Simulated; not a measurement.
**Hf3N2: ideal fracture toughness from elastic constants and surface energies**

Plane-wave DFT with scalar-relativistic PAW potentials. The crystal relaxes under PBE to R-3m with a = 3.226 Å, c = 23.387 Å, 14.05 Å³/atom. No spin polarisation. Whether it is the stable form of this composition wasn't checked.

Elastic constants with relaxed ions (LDA, cell R-3m with a = 3.168 Å, c = 22.935 Å, 420 eV, 12×12×12 k points) give Hill averages B = 232 GPa, G = 139 GPa, E = 347 GPa and ν = 0.251. Slabs with like faces (PBE) give, in J/m²:
| face, outer plane | planes | as cut | relaxed |
| --- | --- | --- | --- |
| (001) Hf | 10 | 2.42 | 2.39 |

Q: Estimate the Griffith toughness for cleavage on the cheapest of these faces, and the stress that breaks a crystal with an inner crack of half-length 1 μm.

A: The cheapest face computed is (001) Hf, γ = 2.39 J/m². A crack makes two faces, so G_c = 2γ = 4.77 J/m². In plane strain K_Ic = √(2γE/(1 − ν²)) = 1.33 MPa √m (1.34 with the unrelaxed γ). With σ_f = K_Ic/√(πa) and a = 1 μm the crystal breaks at 750 MPa. The estimate takes isotropic averages for a single crystal and only the faces computed, and it counts no plastic work. Pugh's ratio G/B = 0.60 is near the rule of thumb of 0.57 and decides nothing.

Spin–orbit coupling is left out, which can shift energies with elements as heavy as these.

Wall time of the runs, where recorded: PBE single point (2 runs, 5 to 10 atoms), 13 to 44 s each on one thread; PBE cell relaxation (5 atoms), 2.3 min on 2 threads; PBE relaxation (10 atoms), 4.3 min on one thread; LDA elastic-constant run (5 atoms), 28 min on one thread. They ran on various AMD EPYC and Intel Xeon processors. Each time covers all that its run computed. The hosts were shared, and the program was a development build.
